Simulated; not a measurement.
Crystal: CuPd (Skaergaardite).

```
Pd Cu
1.0
     2.98800    0.00000    0.00000
     0.00000    2.98800    0.00000
     0.00000    0.00000    2.98800
Pd Cu
1 1
Cartesian
  1.4940 1.4940 1.4940
  0.0000 0.0000 0.0000
```

- Program: an electronic-structure code
- Task: relaxation of cell and atoms
- Functional: PBE
- Dispersion: D3(BJ)
- Potentials or basis: built-in PAW
- Cutoff: 420 eV (not typed: the program's choice for these potentials)
- k mesh: 9 × 9 × 9
- Occupations: fermi-dirac, width 0.05 eV
- Spin: no spin polarisation

At the start: volume 13.34 Å³/atom.

Task: How do energy, volume and symmetry change on relaxing?

Result: It ends after 4 steps and the volume is 13.08 Å³/atom (-2.0 %); space group Pm-3m (No. 221, to 0.05 Å).

Step by step:
```csv
step,energy change (eV),largest force (eV/Å),volume (Å³)
1,0.0000,0.0000,26.68
2,-0.0059,0.0000,26.16
3,-0.0059,0.0000,26.15
4,-0.0055,0.0000,26.15
```

Final structure:
```xyz
2
Lattice="2.9683 0.0000 0.0000 0.0000 2.9683 0.0000 0.0000 0.0000 2.9683" Properties=species:S:1:pos:R:3 pbc="T T T"
Pd    1.4841    1.4841    1.4841
Cu    0.0000    0.0000    0.0000
```

Caveat: the plane-wave basis is chosen anew once the cell has moved, so the energies of steps on either side of that aren't comparable; pairwise dispersion overbinds metals, which lowers pressure and volume.

The PBE+D3(BJ) cell relaxation behind this (2 atoms in its input) needed 4.2 s (wall time) on 2 threads of Intel Xeon Platinum 8375C (Ice Lake), with a peak memory of 0.36 GiB. Launch command: `dft run input.yaml --threads 2 --pin off --max-ram 5632MiB --backend cpu --events-out ev --progress --plain --runs-dir out`. The host was shared, so the time is rough. The program was a development build.
